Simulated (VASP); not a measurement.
**MgTe: band structure with HSE03**

MgTe:

```
CELL_PARAMETERS angstrom
4.52000 0.00000 0.00000
-2.26000 3.91443 0.00000
0.00000 0.00000 7.33000
ATOMIC_POSITIONS crystal
Te 0.66667 0.33333 0.88500
Te 0.33333 0.66667 0.38500
Mg 0.66667 0.33333 0.50000
Mg 0.33333 0.66667 0.00000
```

* Program: VASP 6.6.1
* Task: band structure
* Functional: HSE03
* Potentials or basis: VASP PAW PBE potentials, release 64 (Te, Mg)
* Cutoff: 520 eV
* k mesh: 4 × 4 × 2
* Occupations: fermi-dirac, width 0.05 eV
* Spin: no spin polarisation
* Grid for exact exchange (PRECFOCK): Fast
* Further INCAR settings: ALGO = Normal; EDIFF = 1e-06

```
Pressure                : 1.7 GPa
Largest force           : 0.235 eV/Å
Band gap on the k mesh  : 3.13 eV, direct
Band gap along the path : 3.13 eV, direct
```

Forces on the atoms (eV/Å):
```
Te   0.000  0.000 -0.235
Te   0.000  0.000 -0.235
Mg   0.000  0.000  0.235
Mg   0.000  0.000  0.235
```

Stress tensor (GPa, compression positive):
```
2.16 0.00 0.00
0.00 2.16 0.00
0.00 0.00 0.65
```

Levels at the corners of the path, in eV from the valence-band top:
```
point  band 4  band 5  band 6  band 7  band 8  band 9  band 10  band 11  band 12
    Γ   -0.71   -0.71   -0.16   -0.16    0.00    3.13     3.50     5.88     5.89
    M   -3.03   -2.23   -1.53   -1.13   -0.66    3.60     4.43     4.88     6.17
    M   -3.03   -2.23   -1.53   -1.13   -0.66    3.60     4.43     4.88     6.17
    K   -2.95   -2.77   -1.68   -1.61   -1.61    4.02     6.56     6.59     6.79
    K   -2.95   -2.77   -1.68   -1.61   -1.61    4.02     6.56     6.58     6.73
    Γ   -0.71   -0.71   -0.16   -0.16    0.00    3.13     3.50     5.88     5.89
    Γ   -0.71   -0.71   -0.16   -0.16    0.00    3.13     3.50     5.88     5.89
    A   -2.21   -0.45   -0.45   -0.45   -0.45    4.06     4.06     6.14     6.14
    A   -2.21   -0.45   -0.45   -0.45   -0.45    4.06     4.06     6.14     6.14
    L   -3.64   -1.14   -1.14   -1.04   -1.04    3.75     3.75     4.77     4.77
    L   -3.64   -1.14   -1.14   -1.04   -1.04    3.75     3.75     4.77     4.77
    H   -3.39   -2.30   -2.30   -0.75   -0.75    4.47     4.47     5.74     5.74
    H   -3.39   -2.30   -2.30   -0.75   -0.75    4.47     4.47     5.74     5.74
    A   -2.21   -0.45   -0.45   -0.45   -0.45    4.06     4.06     6.14     6.14
    L   -3.64   -1.14   -1.14   -1.04   -1.04    3.75     3.75     4.77     4.77
    M   -3.03   -2.23   -1.53   -1.13   -0.66    3.60     4.43     4.88     6.17
    K   -2.95   -2.77   -1.68   -1.61   -1.61    4.02     6.56     6.60     6.86
    H   -3.39   -2.30   -2.30   -0.75   -0.75    4.47     4.47     5.74     5.74
```

It took 29 min on 1 thread of AMD EPYC 7571, with other jobs on the host, peak memory 0.33 GiB.

Caveat: the k mesh is coarse (spacing up to 0.43 Å⁻¹), so the values aren't converged, least of all with exact exchange; the PAW data sets were made with another functional, which shifts forces and pressure a little; spin-orbit coupling is left out, which moves the levels of the heavy elements.
